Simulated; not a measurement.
ZnPt:

```xyz
2
Lattice="2.8640 0.0000 0.0000 0.0000 2.8640 0.0000 0.0000 0.0000 3.5100" Properties=species:S:1:pos:R:3 pbc="T T T"
Pt    0.0000    0.0000    0.0000
Zn    1.4320    1.4320    1.7550
```

* Program: an electronic-structure code
* Task: relaxation of cell and atoms
* Functional: PBEsol
* Dispersion: D4
* Potentials or basis: built-in PAW
* Cutoff: 420 eV (not typed: the program's choice for these potentials)
* k mesh: 9 × 9 × 8
* Occupations: fermi-dirac, width 0.05 eV
* Spin: no spin polarisation

At the start: volume 14.40 Å³/atom.

Q: Where does the relaxation end?

A: It ends after 6 steps and the volume is 13.71 Å³/atom (-4.8 %); space group P4/mmm (No. 123, to 0.05 Å).

Step by step:
| step | energy change (eV) | largest force (eV/Å) | volume (Å³) |
| --- | --- | --- | --- |
| 1 | 0.0000 | 0.0000 | 28.79 |
| 2 | -0.0270 | 0.0000 | 26.67 |
| 3 | -0.0426 | 0.0000 | 27.50 |
| 4 | -0.0429 | 0.0000 | 27.43 |
| 5 | -0.0430 | 0.0000 | 27.42 |
| 6 | -0.0420 | 0.0000 | 27.42 |

Final structure:
```
Pt Zn
1.0
     2.83000    0.00000    0.00000
     0.00000    2.83000    0.00000
     0.00000    0.00000    3.42356
Pt Zn
1 1
Direct
  0.00000 0.00000 0.00000
  0.50000 0.50000 0.50000
```

Caveat: the plane-wave basis is chosen anew once the cell has moved, so the energies of steps on either side of that aren't comparable; pairwise dispersion overbinds metals, which lowers pressure and volume; the PAW data sets come from PBE, with cores solved anew for the run's functional, which leaves a small shift of forces and pressure.

Run time: the PBEsol+D4 cell relaxation behind this (2 atoms in its input) took 9 s on 2 threads of Arm Neoverse V1, with a peak memory of 0.34 GiB. Command: `dft run input.yaml --threads 2 --pin off --max-ram 5632MiB --backend cpu --events-out ev --progress --plain --runs-dir out`. The host was shared, so the time is rough. The program was a development build.
